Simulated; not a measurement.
## SrHfN2: pressure against volume per atom

All results are calculated. Density functional stress and forces at fixed atoms, pressure and stress positive in compression, spin-unpolarised plane waves.

Cell of the first row (space group R-3m, No. 166):
```
cell vectors (Å)
   1.6038     0.9259     5.6676
  -1.6038     0.9259     5.6676
   0.0000    -1.8519     5.6676
atoms (fractions of the cell vectors)
Sr  1.00000  0.00000  0.00000
Hf  0.50000  0.50000  0.50000
N   0.23441  0.23441  0.23441
N   0.76559  0.76559  0.76559
```

Settings of every row: periodic directions 3; functional PBE; spin orbit no; potentials PAW; wave cutoff 420 eV; k mesh 8x8x8; smearing width 0.02 eV.

Limits: small gap without spin-orbit coupling; the cell comes from a prototype or a list of computed structures and needn't be the stable phase.

```
row  volume per atom (Å³)  pressure (GPa)
  1                12.625           28.35
  2                13.226           16.99
  3                13.246           16.64
  4                13.846               ?
  5                14.269            2.33
  6                15.143           -6.27
  7                15.656          -10.18
  8                16.051          -12.71
```

Question: what pressure should row 4 give?

Worked fit of pressure. Take u = (V_r/V)^(2/3) − 1 with V_r = 14.269 Å³ an atom, which is twice the finite (Eulerian) strain; such expansions in the strain, on which the Birch-Murnaghan equation of state is built, carry the rest volume and the bulk modulus. The shown rows have u = 0.08503, 0.05191, 0.05085, 0, -0.03886, -0.05997, -0.07546. Least squares give pressure = 2.338 + 246.67 × u + 659.6 × u² + 441 × u³ GPa; a parabola predicts inner rows, each left out in turn, worse (root mean square 0.063 against 0.012 GPa). The rows lie off it by 0.00, 0.01, 0.00, -0.01, 0.01, 0.00, 0.00. The pressure vanishes at u = -0.0097, or V = 14.48 Å³ an atom, and there the bulk modulus with atoms relaxed is B = −V dP/dV = (2/3)(1 + u) dP/du = 154 GPa. The withheld row has u = 0.02026, so the fit gives 2.338 + 246.67 × (0.02026) + 659.6 × (0.02026)² + 441 × (0.02026)³ = 7.61 GPa.

The calculation gave 7.61 GPa. The fit meets it to the printed digit.

Wall time of the runs with 4 atoms in the input: PBE single point (7 runs), 1.9 to 9.7 s each on 2 to 4 threads; PBE band structure, 4.9 s on 2 threads. They ran on various Arm Neoverse and Intel Xeon processors (where recorded). Launch command of the longest: `dft run input.yaml --threads 2 --pin off --max-ram 2211MiB --backend cpu --events-out ev --progress --plain --runs-dir out`. The times give a sense of scale, and aren't a controlled comparison. Some hosts were shared, and the program was a development build.
